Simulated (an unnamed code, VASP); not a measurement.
# LiF (Griceite) in two plane-wave programs

Wanted: the spread between two codes on one cell, functional and k mesh. The cell comes out of the VASP series on this material, whose earlier steps may have relaxed, scaled or displaced it; both programs get it as it stands.

Method: plane waves, with VASP 6.6.1 beside it; band structure at PBE with D3(BJ) and single point at PBE with D3(BJ), in the unnamed code.

### Step 1. The starting structure

Symmetry: Fm-3m, No. 225, cubic system. Conventional cell: a = 3.984 Å, b = 3.984 Å, c = 3.984 Å, α = 90.00°, β = 90.00°, γ = 90.00°. Nearest to Li lie 6 F at 1.99 Å. F has 6 Li at 1.99 Å nearest. Farther neighbours and most contacts between anions are not listed.

### Step 2. VASP: band structure, PBE with D3(BJ)

Levels along a path test the potential and the projectors away from the mesh points.

Lines of VASP's logs that name or quote its potential files are left out.

Contents of INCAR:

```
SYSTEM = LiF
PREC = Accurate
ENCUT = 650
EDIFF = 1E-06
NELM = 100
ISMEAR = 0
SIGMA = 0.05
LREAL = .FALSE.
ALGO = Normal
GGA = PE
IVDW = 12
NBANDS = 17
LORBIT = 11
LWAVE = .FALSE.
LCHARG = .FALSE.
KPAR = 2
```

Contents of POSCAR:

```
LiF
1.0
    0.0000000000      1.9919231069      1.9919231069
    1.9919231069      0.0000000000      1.9919231069
    1.9919231069      1.9919231069      0.0000000000
Li F
1 1
Direct
    0.0000000000      0.0000000000      0.0000000000
    0.5000000000      0.5000000000      0.5000000000
```

Contents of KPOINTS:

```
Automatic mesh
0
Gamma
10 10 10
0 0 0
```

Contents of KPOINTS_OPT:

```
Line mode
16
Line-mode
Reciprocal
  0.00000000   0.00000000   0.00000000 GAMMA
  0.50000000   0.00000000   0.50000000 X

  0.50000000   0.00000000   0.50000000 X
  0.50000000   0.25000000   0.75000000 W

  0.50000000   0.25000000   0.75000000 W
  0.37500000   0.37500000   0.75000000 K

  0.37500000   0.37500000   0.75000000 K
  0.00000000   0.00000000   0.00000000 GAMMA

  0.00000000   0.00000000   0.00000000 GAMMA
  0.50000000   0.50000000   0.50000000 L

  0.50000000   0.50000000   0.50000000 L
  0.62500000   0.25000000   0.62500000 U

  0.62500000   0.25000000   0.62500000 U
  0.50000000   0.25000000   0.75000000 W

  0.50000000   0.25000000   0.75000000 W
  0.50000000   0.50000000   0.50000000 L

  0.50000000   0.50000000   0.50000000 L
  0.37500000   0.37500000   0.75000000 K

  0.62500000   0.25000000   0.62500000 U
  0.50000000   0.00000000   0.50000000 X
```

PAW data sets: Li_sv and F (PBE family, release 64).

Started as:

```sh
$ mpirun -np 2 vasp_std
```

Numbers of over 12 decimals in the logs are rounded to 6 here.

Log:

```text
[banner, memory and clock lines left out]
running    2 mpi-ranks, on    1 nodes
 distrk:  each k-point on    1 cores,    2 groups
 distr:  one band on    1 cores,    1 groups

 POSCAR found type information on POSCAR LiF
 POSCAR found :  2 types and       2 ions
 LDA part: xc-table for (Slater+PW92), standard interpolation
 POSCAR, INCAR and KPOINTS ok, starting setup
 FFT: planning ... GRIDC
 FFT: planning ... GRID_SOFT
 FFT: planning ... GRID
 WAVECAR not read
 entering main loop
       N       E                     dE             d eps       ncg     rms          rms(c)
DAV:   1     0.441831455222E+02    0.44183E+02   -0.56967E+03  1606   0.699E+02
DAV:   2    -0.880755093728E+01   -0.52991E+02   -0.51583E+02  2160   0.181E+02
DAV:   3    -0.101320992162E+02   -0.13245E+01   -0.13213E+01  1839   0.246E+01
DAV:   4    -0.101386729388E+02   -0.65737E-02   -0.65733E-02  1973   0.184E+00
DAV:   5    -0.101386979012E+02   -0.24962E-04   -0.24962E-04  1870   0.102E-01    0.453E+00
DAV:   6    -0.962052241743E+01    0.51818E+00   -0.20256E+00  1882   0.693E+00    0.138E+00
DAV:   7    -0.962447309279E+01   -0.39507E-02   -0.19212E-02  2165   0.966E-01    0.865E-01
DAV:   8    -0.963061272240E+01   -0.61396E-02   -0.13362E-02  2078   0.939E-01    0.119E-01
DAV:   9    -0.963059349964E+01    0.19223E-04   -0.88301E-04  1954   0.218E-01    0.456E-02
DAV:  10    -0.963067523652E+01   -0.81737E-04   -0.12832E-04  1908   0.714E-02    0.214E-02
DAV:  11    -0.963067808374E+01   -0.28472E-05   -0.91567E-06  1954   0.216E-02    0.350E-03
DAV:  12    -0.963067915511E+01   -0.10714E-05   -0.58120E-07  1943   0.543E-03    0.801E-04
DAV:  13    -0.963067909078E+01    0.64335E-07   -0.78909E-08   929   0.170E-03
   1 F= -.99998202E+01 E0= -.99998202E+01  d E =-.114573E-37
 Start KPOINTS_OPT (optional k-point list driver)
k-point batch [1-47\160]
       N       E                     dE             ncg
DAV:   1    -0.401871002656E+04   -0.26824E+05     1622
DAV:   2    -0.639631598303E+04   -0.23776E+04     2143
DAV:   3    -0.645116130032E+04   -0.54845E+02     1888
DAV:   4    -0.645140497319E+04   -0.24367E+00     1991
DAV:   5    -0.645140632718E+04   -0.13540E-02     1894
DAV:   6    -0.645140633939E+04   -0.12213E-04     1975
DAV:   7    -0.645140633956E+04   -0.17329E-06     1807
[...]
k-point batch [142-160\160]
       N       E                     dE             ncg
DAV:   1     0.138183910128E+05   -0.12546E+05      646
DAV:   2     0.129200671217E+05   -0.89832E+03      860
DAV:   3     0.128989999209E+05   -0.21067E+02      843
DAV:   4     0.128989403970E+05   -0.59524E-01      816
DAV:   5     0.128989401834E+05   -0.21362E-03      848
DAV:   6     0.128989401824E+05   -0.10571E-05      801
DAV:   7     0.128989401824E+05   -0.61300E-08      855
```

OUTCAR, selected parts (step 2):

```text
ion  position               nearest neighbor table
   1  0.000  0.000  0.000-   2 1.99   2 1.99   2 1.99   2 1.99   2 1.99   2 1.99
   2  0.500  0.500  0.500-   1 1.99   1 1.99   1 1.99   1 1.99   1 1.99   1 1.99

  LATTYP: Found a face centered cubic cell.
 ALAT       =     3.9838462138

 Subroutine GETGRP returns: Found 48 space group operations
 (whereof 48 operations were pure point group operations)

The static configuration has the point symmetry O_h .

 Found     47 irreducible k-points:

   k-points           NKPTS =     47   k-points in BZ     NKDIM =     47   number of bands    NBANDS=     17

   dimension x,y,z NGX =    24 NGY =   24 NGZ =   24
   dimension x,y,z NGXF=    48 NGYF=   48 NGZF=   48

   ENCUT  =  650.0 eV  47.77 Ry    6.91 a.u.   5.86  5.86  5.86*2*pi/ulx,y,z

   NELECT =      10.0000    total number of electrons

 k-points in reciprocal lattice and weights: Automatic mesh
   0.00000000  0.00000000  0.00000000       0.001
   0.10000000  0.00000000  0.00000000       0.008
   0.20000000  0.00000000  0.00000000       0.008
   0.30000000  0.00000000  0.00000000       0.008
   0.40000000  0.00000000  0.00000000       0.008
   0.50000000  0.00000000  0.00000000       0.004
   0.10000000  0.10000000  0.00000000       0.006
   0.20000000  0.10000000  0.00000000       0.024
   0.30000000  0.10000000  0.00000000       0.024
[...]
-0.30000000  0.40000000  0.20000000       0.024
  -0.30000000  0.50000000  0.20000000       0.012

 average (electrostatic) potential at core
       1 -60.6784       2 -76.5995

 E-fermi :  -0.3775

 k-point     1 :       0.0000    0.0000    0.0000
  band No.  band energies     occupation
      1     -41.6614      2.00000
      2     -20.8871      2.00000
      3      -0.8215      2.00000
      4      -0.8215      2.00000
      5      -0.8215      2.00000
      6       8.5637      0.00000
      7      23.5900      0.00000
      8      23.5900      0.00000
      9      23.5900      0.00000
     10      23.8364      0.00000
    ...

 k-point     2 :       0.1000    0.0000    0.0000
  band No.  band energies     occupation
      1     -41.6548      2.00000
      2     -20.8460      2.00000
      3      -1.1191      2.00000
      4      -0.8453      2.00000
      5      -0.8453      2.00000
      6       8.8563      0.00000
      7      20.7825      0.00000
      8      22.2680      0.00000
      9      22.2680      0.00000
     10      24.9293      0.00000
    ...

 k-point     3 :       0.2000    0.0000    0.0000
  band No.  band energies     occupation
      1     -41.6379      2.00000
      2     -20.7361      2.00000
      3      -1.8351      2.00000
      4      -0.9071      2.00000
      5      -0.9071      2.00000
      6       9.4957      0.00000
      7      18.2870      0.00000
      8      20.7350      0.00000
      9      20.7350      0.00000
     10      26.0265      0.00000
    ...

 Edisp (eV)   -0.36914

  Total      -0.00561    -0.00561    -0.00561     0.00000     0.00000     0.00000
  in kB      -0.56842    -0.56842    -0.56842     0.00000     0.00000     0.00000
  external pressure =       -0.57 kB  Pullay stress =        0.00 kB

  energy-cutoff  :      650.00
  volume of cell :       15.81
      direct lattice vectors                 reciprocal lattice vectors
     0.000000000  1.991923107  1.991923107    -0.251013705  0.251013705  0.251013705
     1.991923107  0.000000000  1.991923107     0.251013705 -0.251013705  0.251013705
     1.991923107  1.991923107  0.000000000     0.251013705  0.251013705 -0.251013705

 POSITION                                       TOTAL-FORCE (eV/Angst)
 -----------------------------------------------------------------------------------
      0.00000      0.00000      0.00000        -0.000000     -0.000000      0.000000
      1.99192      1.99192      1.99192         0.000000      0.000000     -0.000000
 -----------------------------------------------------------------------------------
    total drift:                               -0.000000     -0.000000      0.000000

  FREE ENERGIE OF THE ION-ELECTRON SYSTEM (eV)
  ---------------------------------------------------
  free  energy   TOTEN  =        -9.9998202493 eV

  energy  without entropy=       -9.9998202493  energy(sigma->0) =       -9.99982025

 total charge
# of ion       s       p       d       tot
------------------------------------------
    1        2.019   0.051   0.000   2.070
    2        1.725   4.422   0.000   6.146
--------------------------------------------------
tot          3.744   4.473   0.000   8.216

[... 3 further parts left out ...]
```

The run ends at a pressure of -0.06 GPa.

### Step 3. The unnamed code: band structure, PBE with D3(BJ)

The unnamed code runs on its default PAW (the set named soft_2) files.

The same cell, functional, mesh and smearing now go to the unnamed code, which takes its cutoff from its data sets.

Contents of input.yaml:

```yaml
crystal:
  lattice:
    - [0.0, 1.9919231069, 1.9919231069]
    - [1.9919231069, 0.0, 1.9919231069]
    - [1.9919231069, 1.9919231069, 0.0]
  atoms:
    - { symbol: Li, position: [0.0, 0.0, 0.0] }
    - { symbol: F, position: [0.5, 0.5, 0.5] }
hamiltonian:
  xc: pbe
  pseudopotentials: { kind: paw }
  dispersion: d3bj
kpoints:
  mp_grid: { grid: [10, 10, 10] }
  band_path:
    path:
      - [0.0, 0.0, 0.0]
      - [0.16667, 0.0, 0.16667]
      - [0.33333, 0.0, 0.33333]
      - [0.5, 0.0, 0.5]
      - [0.5, 0.08333, 0.58333]
      - [0.5, 0.18333, 0.68333]
      - [0.5, 0.25, 0.75]
      - [0.45, 0.3, 0.75]
      - [0.40833, 0.34167, 0.75]
      - [0.35, 0.35, 0.7]
      - [0.225, 0.225, 0.45]
      - [0.075, 0.075, 0.15]
      - [0.05, 0.05, 0.1]
      - [0.03333, 0.03333, 0.03333]
      - [0.23333, 0.23333, 0.23333]
      - [0.4, 0.4, 0.4]
      - [0.51667, 0.46667, 0.51667]
      - [0.55833, 0.38333, 0.55833]
      - [0.60833, 0.28333, 0.60833]
      - [0.60833, 0.25, 0.64167]
      - [0.55833, 0.25, 0.69167]
      - [0.51667, 0.25, 0.73333]
      - [0.5, 0.3, 0.7]
      - [0.5, 0.38333, 0.61667]
      - [0.5, 0.48333, 0.51667]
      - [0.475, 0.475, 0.55]
      - [0.425, 0.425, 0.65]
      - [0.38333, 0.38333, 0.73333]
      - [0.59167, 0.18333, 0.59167]
      - [0.55, 0.1, 0.55]
      - [0.5, 0.0, 0.5]
    npoints: 1
scf:
  occupations: { method: gaussian, width: 0.05 }
  n_extra_bands: 7
output:
  forces: true
  stress: true
  eigenvalues: true
```

Started as:

```sh
$ dft run input.yaml --threads 2 --pin off --max-ram 4608MiB --backend cpu --events-out ev --progress --plain --runs-dir out
```

Log:

```text
scf.n_extra_bands = 7 over 5 filled bands (N_el = 10.0): the run solves 12 bands
Engine: dft, aarch64-unknown-linux-gnu
Pseudopotentials: kind: paw
Pseudopotential: Li, paw, valence charge 3, recommended cutoff 420 eV (normal), Li.paw
Pseudopotential: F, paw, valence charge 7, recommended cutoff 420 eV (normal), F.paw
Functional definition: PBE
  parameter kappa = 0.804
  parameter beta = 0.066725
  exchange = pbe_x(kappa = kappa, mu = beta*pi^2/3)
  correlation = pbe_c(beta = beta)
Crystal: 2 atoms, lattice volume = 15.807 Å³
Basis set: ecut = 420 eV, 331 PW (Γ), exchange–correlation on 40×40×40 points (8 copies of the dense FFT grid, shifted against one another)
Bands: 12, of which v1, the nominal top of the filled ones, is band 5 counted from 1 (4 counted from 0)
Symmetry: 48 space group operations
Space group: Fm-3m (ITA 225), of the structure as read, at distance tolerance 2.5e-5 Å
k-points: 47 of 1000
Non-local potential: Li, projectors of the file, l = 0: 3, l = 1: 2, l = 2: 1
Non-local potential: F, projectors of the file, l = 0: 2, l = 1: 2, l = 2: 1
PAW form: soft (Blöchl's): semilocal exchange-correlation on the pseudo side does not see the compensation charge
PAW one-centre angular grid: Li, 110 points (default); XC on 64 Gauss nodes
PAW one-centre angular grid: F, 110 points (default); XC on 64 Gauss nodes
Initial density: superposition of atomic densities (neutral atoms: chi_scale 0, normalization atom), corrected by the library's trained network
Initial wavefunctions: pseudopotential atomic-orbital guess
Functional: x = pbe(κ = 0.804, μ = 0.219515), c = pbe(β = 0.066725)
SCF iter   1: F=—  HF=-1016.525417 eV  |F-HF|=—  |Δ(HF+E_count)|=         —  Δρ=7.18e-4  dr2=2.85e-5  ethr=1.77e-3  ⟨swp⟩=5.4  Hψ=3117  notcnv=0  defer=31
preconditioner: auto → none  [insulator: Δε(μ)=9.376 eV  Ē_g=28.499 eV  σ=0.050 eV  W_gap=1.00  n_scr=0 (ndim 8)  ℏωp=26.4 eV  f_vac=0.000  D(μ)=0.00/eV (n_scr^D=0)  ε∞_Penn≈1.9]
SCF iter   2: F=—  HF=-1016.525426 eV  |F-HF|=—  |Δ(HF+E_count)|=   9.57e-6  Δρ=1.18e-3  dr2=1.36e-4  ethr=2.85e-7  ⟨swp⟩=2.1  Hψ=1112  notcnv=0  defer=66
SCF iter   3: F=—  HF=-1016.525408 eV  |F-HF|=—  |Δ(HF+E_count)|=   1.80e-5  Δρ=6.38e-4  dr2=3.97e-5  ethr=2.85e-7  ⟨swp⟩=2.3  Hψ=592  notcnv=0  defer=66
SCF iter   4: F=—  HF=-1016.525409 eV  |F-HF|=—  |Δ(HF+E_count)|=   4.60e-7  Δρ=1.64e-4  dr2=5.52e-7  ethr=2.85e-7  ⟨swp⟩=2.3  Hψ=591  notcnv=0  defer=66
SCF iter   5: F=—  HF=-1016.525434 eV  |F-HF|=—  |Δ(HF+E_count)|=   2.50e-5  Δρ=4.19e-4  dr2=1.83e-5  ethr=5.52e-9  ⟨swp⟩=2.0  Hψ=680  notcnv=0  defer=66
SCF iter   6: F=—  HF=-1016.525429 eV  |F-HF|=—  |Δ(HF+E_count)|=   4.50e-6  Δρ=2.00e-4  dr2=4.18e-6  ethr=5.52e-9  ⟨swp⟩=2.0  Hψ=633  notcnv=0  defer=66
SCF iter   7: F=—  HF=-1016.525428 eV  |F-HF|=—  |Δ(HF+E_count)|=   1.06e-6  Δρ=8.74e-5  dr2=8.01e-7  ethr=5.52e-9  ⟨swp⟩=2.0  Hψ=629  notcnv=0  defer=66
SCF iter   8: F=-1016.525428 eV  HF=-1016.525428 eV  |F-HF|=1.00e-8  |Δ(HF+E_count)|=   2.49e-7  Δρ=1.05e-5  dr2=1.16e-8  ethr=1.00e-9  ⟨swp⟩=5.3  Hψ=2397  notcnv=0
SCF 1 converged in 8 iterations: F = -1016.525428 eV  dr2 = 1.16e-8
  greatest PAW one-centre occupation: 1.000 electrons in one spin orbital (limit 2), on the Li atom at site 0 (counted from 0), in its partial waves of l = 0
NSCF: frozen V_eff on 31 k-points
SCF converged after 8 iterations
Free energy (F): -1016.525428 eV
Harris-Foulkes:  -1016.525428 eV  (|F-HF|=1.00e-8)
Internal energy: -1016.525428 eV  (E = F + TS)
E sigma→0 (E₀):  -1016.525428 eV
Fermi energy:    5.965121 eV
--- Per-component energies (eV) ---
  E_band       = -115.251987
  E_kinetic    = 231.077374
  E_local      = -631.432799  (includes V_loc(G=0)·N_el)
  E_nonlocal   = 40.451250
  E_hartree    = 220.880419
  E_xc         = -91.946771
  E_vxc        = -117.960172  (∫ρ·V_xc dr)
  E_paw        = -221.883380  (= ΣΔE_a)
  E_vpaw       = -79.147710  (= ΣTr[D̂ρ^β])
  E_aug_tail   = 0.002165  (compensation charges beyond the density's cutoff)
  E_ewald      = -563.304469
  E_disp       = -0.369217  (pairwise vdW)
  E_smearing   = -0.000000  (= −TS)
  E_closure    = -0.000000  (closes the sum)
  Σ components = -1016.525428   (vs F -1016.525428, Δ=0.00e0)
--- Forces (eV/Å), atoms counted from 1 ---
  atom   1  Li    -0.00000000     0.00000000     0.00000000
  atom   2  F      0.00000000    -0.00000000     0.00000000
  max |Σ_I F_I| component: 3.44e-29 eV/Å
--- Stress (GPa, compression-positive) ---
        0.939817       0.000000       0.000000
        0.000000       0.939817       0.000000
        0.000000      -0.000000       0.939817
  P = ⅓ Tr σ = 0.9398 GPa (9.398 kbar)
--- Band table (eV; the first three rows and the last of 47) ---
  k-point 0: bands = [... 1 lower, -18.7891, 1.2704, 1.2704, 1.2704, 10.6596, 25.6653, 25.6653, 25.6653, ... 3 higher]
  k-point 1: bands = [... 1 lower, -18.7485, 0.9731, 1.2468, 1.2468, 10.9517, 22.8829, 24.3574, 24.3574, ... 3 higher]
  k-point 2: bands = [... 1 lower, -18.6395, 0.2578, 1.1855, 1.1855, 11.5945, 20.3909, 22.8285, 22.8285, ... 3 higher]
  k-point 46: bands = [... 1 lower, -18.0711, -1.2172, -0.5743, 0.4230, 16.4986, 16.7870, 19.0504, 21.0514, ... 3 higher]
```

It took 1.1 s on 2 threads of Arm Neoverse N1, shared host; peak memory 0.23 GiB; 1.8 s of CPU time.

### Step 4. Differences

Known differences besides the PAW data sets themselves: the cutoff is 420 eV in the unnamed code and 650 eV in VASP; VASP leaves aspherical gradient terms in its spheres out (LASPH is not set), the unnamed code keeps them. Total energies have different zeros and are not compared.

The two programs side by side:

```
                     quantity  unnamed  VASP  difference
               pressure (GPa)    0.94  -0.06       +1.00
gap over the path points (eV)   9.388  9.384      +0.004
```

Levels at points of the path, from each program's valence-band top (eV; 3 filled, then empty):

```
k (reciprocal lattice)                        unnamed                           VASP
     0.000 0.000 0.000      0.00 0.00 0.00 9.39 24.39      0.00 0.00 0.00 9.38 24.41
     0.167 0.000 0.167  -0.72 -0.27 -0.27 10.50 20.76  -0.72 -0.27 -0.27 10.49 20.74
     0.333 0.000 0.333  -2.29 -0.79 -0.79 13.16 17.69  -2.30 -0.80 -0.80 13.16 17.67
     0.500 0.000 0.500  -3.14 -1.05 -1.05 15.14 16.65  -3.15 -1.05 -1.05 15.12 16.63
     0.500 0.083 0.583  -3.02 -1.21 -0.99 15.14 16.25  -3.03 -1.21 -0.99 15.13 16.23
     0.500 0.183 0.683  -2.59 -1.74 -0.86 15.20 15.59  -2.59 -1.74 -0.87 15.19 15.58
     0.500 0.250 0.750  -2.17 -2.17 -0.83 15.34 15.34  -2.18 -2.18 -0.83 15.32 15.32
     0.450 0.300 0.750  -2.45 -1.86 -0.81 15.14 15.24  -2.46 -1.86 -0.81 15.13 15.23
     0.408 0.342 0.750  -2.58 -1.68 -0.78 14.83 15.21  -2.59 -1.68 -0.78 14.81 15.20
     0.350 0.350 0.700  -2.40 -1.78 -0.67 14.21 15.27  -2.41 -1.78 -0.67 14.19 15.26
```

Among the levels compared (up to four filled and three empty ones at each point), filled levels agree within 7 meV and empty ones within 23 meV. The unnamed code's pressure holds a Pulay correction of 0.72 GPa; VASP's holds none.

### Step 5. Further runs

An all-electron run, which needs no data sets, serves as referee.

```
                              run  difference in gap over the path points (eV)
                         as above                                       0.0037
The unnamed code's all-electron LAPW method                                       -0.018
```

The further unnamed-code run took 5.5 s on 2 threads of Arm Neoverse N1, shared host.

### Step 6. VASP: single point, PBE with D3(BJ)

A single point gives forces, pressure and levels at one fixed geometry, so differences don't come from the geometry; what else differs is listed under the comparison. The cell compared in this pair holds 15.49 Å³, against 15.81 Å³ for the pair before.

INCAR, as its differences from that of step 2:

```diff
@@ -11,3 +11,3 @@
 IVDW = 12
-NBANDS = 17
+NBANDS = 11
 LORBIT = 11
@@ -16 +16,2 @@
 KPAR = 2
+ISIF = 2
```

Contents of POSCAR:

```
LiF
1.0
    0.0000000000      1.9785540926      1.9785540926
    1.9785540926      0.0000000000      1.9785540926
    1.9785540926      1.9785540926      0.0000000000
Li F
1 1
Direct
    0.0000000000      0.0000000000      0.0000000000
    0.5000000000      0.5000000000      0.5000000000
```

KPOINTS is that of step 2.

Started as:

```sh
$ mpirun -np 2 vasp_std
```

Log:

```text
[... set-up lines as in an earlier step ...]
 entering main loop
       N       E                     dE             d eps       ncg     rms          rms(c)
DAV:   1     0.376056670798E+02    0.37606E+02   -0.62765E+03  1066   0.109E+03
DAV:   2    -0.878643484605E+01   -0.46392E+02   -0.45647E+02  1184   0.217E+02
DAV:   3    -0.101115163677E+02   -0.13251E+01   -0.13186E+01  1361   0.326E+01
DAV:   4    -0.101279106496E+02   -0.16394E-01   -0.16393E-01  1278   0.386E+00
[...]
DAV:  10    -0.961948537287E+01   -0.74342E-04   -0.13472E-04  1180   0.103E-01    0.172E-02
DAV:  11    -0.961948758765E+01   -0.22148E-05   -0.72606E-06  1352   0.274E-02    0.313E-03
DAV:  12    -0.961948839111E+01   -0.80345E-06   -0.49870E-07  1241   0.704E-03
   1 F= -.99964106E+01 E0= -.99964106E+01  d E =-.639141E-11
```

OUTCAR, selected parts (step 6):

```text
 Edisp (eV)   -0.37692

  Total       0.15096     0.15096     0.15096     0.00000    -0.00000     0.00000
  in kB      15.61335    15.61335    15.61335     0.00000    -0.00000     0.00000
  external pressure =       15.61 kB  Pullay stress =        0.00 kB

 POSITION                                       TOTAL-FORCE (eV/Angst)
 -----------------------------------------------------------------------------------
      0.00000      0.00000      0.00000        -0.000000     -0.000000     -0.000000
      1.97855      1.97855      1.97855         0.000000      0.000000      0.000000
 -----------------------------------------------------------------------------------
    total drift:                               -0.000000     -0.000000      0.000000

  FREE ENERGIE OF THE ION-ELECTRON SYSTEM (eV)
  ---------------------------------------------------
  free  energy   TOTEN  =        -9.9964106125 eV

  energy  without entropy=       -9.9964106125  energy(sigma->0) =       -9.99641061

[... 3 further parts left out ...]
[key lines of the parts left out:]
E-fermi :  -0.4818
```

The scan keeps the cell's shape and the fractional positions fixed.

(Continued in part 2 of 2.)

[Lines on the potential files, build, host, timing and source positions are cut from VASP's logs without a mark.]

[Logs are printed without paths, hosts, clocks, repeated set-up lines and the standing remarks that a program may print on its own settings, such as how far it seeks lower states.]

[Hosts, paths, dates, database ids (printed as entryN), source tags and the programs' standing remarks are cut or masked in the printed files.]
